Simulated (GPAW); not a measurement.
Runs of GPAW 26.7.0 on SiC (Moissanite 3C). The structure is cubic, space group F-43m (No. 216). Conventional cell: a = 4.358 Å, b = 4.358 Å, c = 4.358 Å, α = 90.00°, β = 90.00°, γ = 90.00°. Around Si (site symmetry -43m) lie 4 C at 1.89 Å. C (site symmetry -43m) is surrounded by 4 Si at 1.89 Å. 

```tsv
task	level	potentials or basis	k mesh	cutoff (eV)	maxiter	band path	band points	data set	eigensolver	mesh quality	gap on the mesh (eV)	V0 of scaled cells (Å³/atom)	B0 (GPa)
single point	B3LYP	GPAW PAW data sets (gpaw-data 1.2.1), pw	5 × 5 × 5	600	60	-	-	-	-	coarse	3.47	-	-
band structure	LDA	JTH PAW 2.0, LDA, pw	10 × 10 × 10	800	150	GXWKGLUWLK,UX	100	C jth, Si jth	-	not flagged	(b)	-	-
equation of state	OLYP	PAW data sets generated in the run's folder for this functional, pw	10 × 10 × 10	800	150	-	-	-	davidson	not flagged	-	10.51	213
equation of state	optPBE-vdW	GPAW PAW data sets (gpaw-data 1.2.1), pw	10 × 10 × 10	800	150	-	-	-	-	not flagged	-	(a)	206
```

Alike in all rows: no spin polarisation; cell as given; smearing fermi-dirac 0.05 eV.

Problem. Estimate the missing entries.

Solution. (a) 10.68; (b) 1.31.

Caveats: some runs use coarse meshes; the PAW data sets were made with another functional, which shifts forces and pressure a little (some runs); an odd mesh through Γ misses points on the zone boundary, where band edges often lie (some runs); the program truncates these outside data sets (some runs).

Runs at the PBE level aren't shown here.

Wall time of the runs with 2 atoms in the input: OLYP equation of state, 39 s; optPBE-vdW equation of state, 44 s; LDA band structure, 47 s; B3LYP single point, 8.9 min. They ran on one thread of Intel Xeon 6975P-C (Granite Rapids). The times give a sense of scale, and aren't a controlled comparison. The hosts were shared, so the times are rough.
